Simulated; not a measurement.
# TiAu (Pmma): a series of runs

The runs below take TiAu through single point, with PBE.

All numbers are computed with an electronic-structure code; they aren't measurements. Logs are shortened: lines on timing, memory, paths and dates and some standing lists are left out, and cuts for length are marked.

## Step 1: The structure

Symmetry: Pmma, No. 51, orthorhombic system. The conventional cell has a = 4.615 Å, b = 2.955 Å, c = 4.948 Å, α = 90.00°, β = 90.00°, γ = 90.00°. Around Au (site symmetry mm2) lie 8 Ti at 2.83 to 2.90 Å and 4 Au at 2.89 to 2.96 Å. Around Ti (site symmetry mm2) lie 8 Au at 2.83 to 2.90 Å and 4 Ti at 2.91 to 2.96 Å.

The cell is a database's computed one.

## Step 2: Single point, PBE

Input file input.yaml:

```yaml
crystal:
  lattice:
    - [4.61507137, 0.0, 0.0]
    - [0.0, 2.9551944, 0.0]
    - [0.0, 0.0, 4.947513]
  atoms:
    - { symbol: Au, position: [0.75, 0.5, 0.67588952] }
    - { symbol: Au, position: [0.25, 0.5, 0.32411048] }
    - { symbol: Ti, position: [0.75, 0.0, 0.17980949] }
    - { symbol: Ti, position: [0.25, 0.0, 0.82019051] }
hamiltonian:
  xc: pbe
  pseudopotentials: { kind: paw }
kpoints:
  mp_grid: { grid: [6, 9, 6] }
scf:
  occupations: { method: gaussian, width: 0.014 }
output:
  forces: true
  stress: true
  eigenvalues: true
```

Potentials or basis: built-in PAW.

Run with:

```bash
$ dft run input.yaml --threads 2 --pin off --max-ram 5632MiB --backend cpu --events-out ev --progress --plain --runs-dir out
```

What it wrote:

```text
Warning: RAYON_NUM_THREADS=2 ignored (pool sized by the plan → 2); use --threads N
Engine: dft, x86_64-unknown-linux-gnu
Pseudopotentials: kind: paw
Pseudopotential: Au, paw, valence charge 19, recommended cutoff 420 eV (normal), Au.paw
Pseudopotential: Ti, paw, valence charge 12, recommended cutoff 420 eV (normal), Ti.paw
Functional definition: PBE
  parameter kappa = 0.804
  parameter beta = 0.06672455060314922
  exchange = pbe_x(kappa = kappa, mu = beta*pi^2/3)
  correlation = pbe_c(beta = beta)
Crystal: 4 atoms, lattice volume = 67.476 Å³
Basis set: ecut = 420 eV, 1311 PW (Γ), exchange–correlation on 64×40×72 points (8 copies of the dense FFT grid, shifted against one another)
Bands: 38, of which v1, the nominal top of the filled ones, is band 31 counted from 1 (30 counted from 0)
Symmetry: 8 space group operations
Space group: Pmma (ITA 51), of the structure as read, at distance tolerance 4.1e-5 Å
k-points: 80 of 324
Non-local potential: Au, projectors of the file, l = 0: 3, l = 1: 2, l = 2: 2, l = 3: 1
Non-local potential: Ti, projectors of the file, l = 0: 3, l = 1: 2, l = 2: 3, l = 3: 1
PAW form: soft (Blöchl's): semilocal exchange-correlation on the pseudo side does not see the compensation charge
PAW one-centre angular grid: Au, 590 points (default); XC on 64 Gauss nodes
PAW one-centre angular grid: Ti, 590 points (default); XC on 64 Gauss nodes
Initial density: superposition of atomic densities (neutral atoms: chi_scale 0, normalization atom), corrected by the library's trained network
Initial wavefunctions: pseudopotential atomic-orbital guess
Functional: x = pbe(κ = 0.804, μ = 0.2195149727645171), c = pbe(β = 0.06672455060314922)
SCF iter   1: F=—  HF=-31299.494297 eV  |F-HF|=—  |Δ(HF+E_count)|=         —  Δρ=5.41e-3  dr2=1.53e-2  ethr=1.77e-3  ⟨swp⟩=3.9  Hψ=9146  notcnv=0
preconditioner: auto → Kerker (q_TF=auto, 2.690 Å⁻¹)  [metal: Δε(μ)=0.005 eV  Ē_g=5.571 eV  σ=0.014 eV  W_gap=0.20  n_scr=20 (ndim 8)  ℏωp=24.8 eV  f_vac=0.000  D(μ)=13.88/eV (n_scr^D=264)]
SCF iter   2: F=—  HF=-31299.494470 eV  |F-HF|=—  |Δ(HF+E_count)|=   1.73e-4  Δρ=2.92e-3  dr2=4.81e-3  ethr=2.47e-5  ⟨swp⟩=2.2  Hψ=4552  notcnv=0  defer=148
SCF iter   3: F=—  HF=-31299.494113 eV  |F-HF|=—  |Δ(HF+E_count)|=   3.56e-4  Δρ=6.09e-4  dr2=4.51e-4  ethr=7.75e-6  ⟨swp⟩=2.0  Hψ=4396  notcnv=0  defer=151
SCF iter   4: F=—  HF=-31299.494033 eV  |F-HF|=—  |Δ(HF+E_count)|=   8.03e-5  Δρ=1.51e-4  dr2=3.48e-5  ethr=7.27e-7  ⟨swp⟩=2.0  Hψ=3976  notcnv=0  defer=151
SCF iter   5: F=—  HF=-31299.494081 eV  |F-HF|=—  |Δ(HF+E_count)|=   4.78e-5  Δρ=5.68e-5  dr2=1.92e-6  ethr=5.62e-8  ⟨swp⟩=2.1  Hψ=3986  notcnv=0  defer=151
SCF iter   6: F=—  HF=-31299.494080 eV  |F-HF|=—  |Δ(HF+E_count)|=   3.22e-7  Δρ=1.55e-5  dr2=1.28e-7  ethr=3.10e-9  ⟨swp⟩=2.0  Hψ=4556  notcnv=0  defer=151
SCF iter   7: F=-31299.494080 eV  HF=-31299.494080 eV  |F-HF|=3.02e-9  |Δ(HF+E_count)|=   2.18e-9  Δρ=4.01e-6  dr2=1.07e-8  ethr=1.61e-10  ⟨swp⟩=7.2  Hψ=10136  notcnv=0
SCF 1 converged in 7 iterations: F = -31299.494080 eV  dr2 = 1.07e-8
SCF converged after 7 iterations
Free energy (F): -31299.494080 eV
Harris-Foulkes:  -31299.494080 eV  (|F-HF|=3.02e-9)
Internal energy: -31299.492753 eV  (E = F + TS)
E sigma→0 (E₀):  -31299.493416 eV
Entropy (-TS):   -0.001328 eV (-0.332 meV/atom)
Fermi energy:    17.685109 eV
--- Per-component energies (eV) ---
  E_band       = -774.228653
  E_kinetic    = 1751.696025
  E_local      = -5303.477595  (includes V_loc(G=0)·N_el)
  E_nonlocal   = 157.762465
  E_hartree    = 2238.296147
  E_xc         = -653.508731
  E_vxc        = -797.869976  (∫ρ·V_xc dr)
  E_paw        = -21504.368447  (= ΣΔE_a)
  E_vpaw       = -1058.931266  (= ΣTr[D̂ρ^β])
  E_aug_tail   = 0.003122  (compensation charges beyond the density's cutoff)
  E_ewald      = -7985.895738
  E_smearing   = -0.001328  (= −TS)
  E_closure    = 0.000000  (closes the sum)
  Σ components = -31299.494080   (vs F -31299.494080, Δ=0.00e0)
--- Forces (eV/Å), atoms counted from 1 ---
  atom   1  Au     0.00000000     0.00000000     0.17747495
  atom   2  Au     0.00000000     0.00000000    -0.17747495
  atom   3  Ti     0.00000000     0.00000000     0.28586928
  atom   4  Ti     0.00000000     0.00000000    -0.28586928
  max |Σ_I F_I| component: 0.00e0 eV/Å
--- Stress (GPa, compression-positive) ---
        1.668755       0.000000       0.000000
        0.000000      -1.594759       0.000000
        0.000000       0.000000       1.629889
  P = ⅓ Tr σ = 0.5680 GPa (5.680 kbar)
--- Band table (eV; the first three rows and the last of 80) ---
  k-point 0: bands = ["-88.5979", "-88.5941", "-40.0502", "-40.0239", "-39.9890", "-39.9815", "-39.9270", "-39.9179", "-39.4684", "-39.4268", "-15.8195", "-15.8113", "-15.6966", "-15.6109", "-15.5200", "-15.4884", "8.9157", "11.1582", "11.2657", "11.4170", "11.5385", "13.0819", "13.1976", "13.2601", "13.6886", "13.8088", "13.8874", "14.8572", "16.4353", "17.3344", "17.4433", "17.7086", "17.7229", "19.4050", "19.6306", "19.7050", "19.9876", "20.1362"]
  k-point 1: bands = ["-88.5979", "-88.5941", "-40.0500", "-40.0242", "-39.9920", "-39.9816", "-39.9270", "-39.9179", "-39.4651", "-39.4264", "-15.8186", "-15.8103", "-15.7007", "-15.6119", "-15.5201", "-15.4886", "9.1047", "11.1774", "11.3365", "11.4575", "11.6216", "13.1041", "13.1248", "13.3180", "13.6522", "13.7145", "13.8621", "14.4205", "16.4407", "17.2420", "17.3822", "17.6447", "17.6685", "19.5794", "19.6097", "19.7913", "19.8138", "19.8727"]
  k-point 2: bands = ["-88.5979", "-88.5941", "-40.0498", "-40.0246", "-39.9982", "-39.9819", "-39.9269", "-39.9180", "-39.4583", "-39.4261", "-15.8167", "-15.8079", "-15.7092", "-15.6140", "-15.5203", "-15.4889", "9.5995", "11.1127", "11.4546", "11.6449", "11.8310", "12.8108", "13.1537", "13.3017", "13.4474", "13.7393", "13.7597", "13.8066", "16.4209", "17.1328", "17.2775", "17.5099", "17.5815", "18.9870", "19.3218", "19.4980", "19.5723", "20.1916"]
  k-point 79: bands = ["-88.5934", "-88.5934", "-40.0340", "-40.0340", "-40.0055", "-40.0055", "-39.9735", "-39.9735", "-39.4158", "-39.4158", "-15.7990", "-15.7990", "-15.7943", "-15.7943", "-15.6081", "-15.6081", "11.1866", "11.1866", "11.5504", "11.5504", "12.4639", "12.4639", "12.5637", "12.5637", "14.2795", "14.2795", "15.9328", "15.9328", "17.3367", "17.3367", "18.1266", "18.1266", "18.4120", "18.4120", "19.6603", "19.6603", "19.8712", "19.8712"]
```

Wall time 1.5 s (2 threads of AMD EPYC 9R45 (Zen 5), shared host); peak memory 0.5 GiB.

What came out:

| Property | Result |
| --- | --- |
| Free energy | -31299.4941 eV |
| Pressure | 0.6 GPa |
| Largest force | 0.286 eV/Å |
| Band gap on the k mesh | none (metal or under the smearing width) |

Forces in eV/Å, atoms in the order of the input:
```
Au   0.000  0.000  0.177
Au   0.000  0.000 -0.177
Ti   0.000  0.000  0.286
Ti   0.000  0.000 -0.286
```

Levels at points of the mesh, in eV from the Fermi level:
```csv
k point,band 27,band 28,band 29,band 30,band 31,band 32,band 33,band 34,band 35,band 36
"(0.00, 0.00, 0.00)",-3.80,-2.83,-1.25,-0.35,-0.24,0.02,0.04,1.72,1.95,2.02
"(0.00, 0.00, -0.50)",-3.91,-3.91,-1.28,-0.58,-0.45,-0.25,-0.15,0.97,1.50,1.67
"(-0.50, 0.00, 0.00)",-3.80,-3.80,-0.56,-0.56,0.15,0.15,0.48,0.48,1.66,1.66
"(-0.50, 0.00, -0.50)",-3.72,-3.72,-2.69,-2.69,-0.58,-0.58,0.65,0.65,1.25,1.25
```

The run has no spin-orbit coupling, so splittings on Au are missing.

## Step 3: Single point, PBE

Edit input.yaml of step 2 so:

```diff
@@ -16,3 +16,3 @@
 scf:
-  occupations: { method: gaussian, width: 0.014 }
+  occupations: { method: gaussian, width: 0.015 }
 output:
```

Potentials or basis: built-in PAW.

Run with:

```bash
$ dft run input.yaml --threads 2 --pin off --max-ram 5632MiB --backend cpu --events-out ev --progress --plain --runs-dir out
```

What it wrote:

```text
Warning: RAYON_NUM_THREADS=2 ignored (pool sized by the plan → 2); use --threads N
[... 3 set-up lines as earlier in the session ...]
[... 62 lines left out ...]
  P = ⅓ Tr σ = 0.5678 GPa (5.678 kbar)
--- Band table (eV; the first three rows and the last of 80) ---
  k-point 0: bands = ["-88.5979", "-88.5941", "-40.0502", "-40.0239", "-39.9890", "-39.9815", "-39.9270", "-39.9179", "-39.4685", "-39.4269", "-15.8196", "-15.8116", "-15.6970", "-15.6110", "-15.5199", "-15.4884", "8.9157", "11.1582", "11.2657", "11.4170", "11.5385", "13.0819", "13.1975", "13.2601", "13.6886", "13.8088", "13.8874", "14.8572", "16.4352", "17.3344", "17.4433", "17.7086", "17.7228", "19.4049", "19.6306", "19.7049", "19.9875", "20.1362"]
  k-point 1: bands = ["-88.5979", "-88.5941", "-40.0501", "-40.0242", "-39.9920", "-39.9817", "-39.9269", "-39.9179", "-39.4652", "-39.4266", "-15.8187", "-15.8106", "-15.7010", "-15.6120", "-15.5201", "-15.4886", "9.1048", "11.1774", "11.3366", "11.4575", "11.6216", "13.1041", "13.1247", "13.3181", "13.6522", "13.7146", "13.8622", "14.4204", "16.4406", "17.2420", "17.3822", "17.6447", "17.6683", "19.5793", "19.6097", "19.7911", "19.8137", "19.8726"]
  k-point 2: bands = ["-88.5979", "-88.5941", "-40.0498", "-40.0246", "-39.9982", "-39.9820", "-39.9269", "-39.9179", "-39.4584", "-39.4262", "-15.8168", "-15.8082", "-15.7096", "-15.6141", "-15.5203", "-15.4889", "9.5996", "11.1128", "11.4547", "11.6449", "11.8310", "12.8107", "13.1537", "13.3017", "13.4474", "13.7393", "13.7597", "13.8067", "16.4208", "17.1328", "17.2775", "17.5099", "17.5813", "18.9868", "19.3217", "19.4979", "19.5723", "20.1917"]
  k-point 79: bands = ["-88.5934", "-88.5934", "-40.0340", "-40.0340", "-40.0055", "-40.0055", "-39.9735", "-39.9735", "-39.4159", "-39.4159", "-15.7993", "-15.7993", "-15.7942", "-15.7942", "-15.6083", "-15.6083", "11.1867", "11.1867", "11.5504", "11.5504", "12.4639", "12.4639", "12.5637", "12.5637", "14.2794", "14.2794", "15.9328", "15.9328", "17.3367", "17.3367", "18.1266", "18.1266", "18.4119", "18.4119", "19.6601", "19.6601", "19.8711", "19.8711"]
```

Wall time 1.6 s (2 threads of AMD EPYC 9R45 (Zen 5), shared host); peak memory 0.51 GiB.

Results:

- Free energy: -31299.4942 eV
- Pressure: 0.6 GPa
- Largest force: 0.286 eV/Å
- Band gap on the k mesh: none (metal or under the smearing width)

Forces on the atoms (eV/Å):
```
Au   0.000  0.000  0.178
Au   0.000  0.000 -0.178
Ti   0.000  0.000  0.286
Ti   0.000  0.000 -0.286
```

The run has no spin-orbit coupling, so splittings on Au are missing.
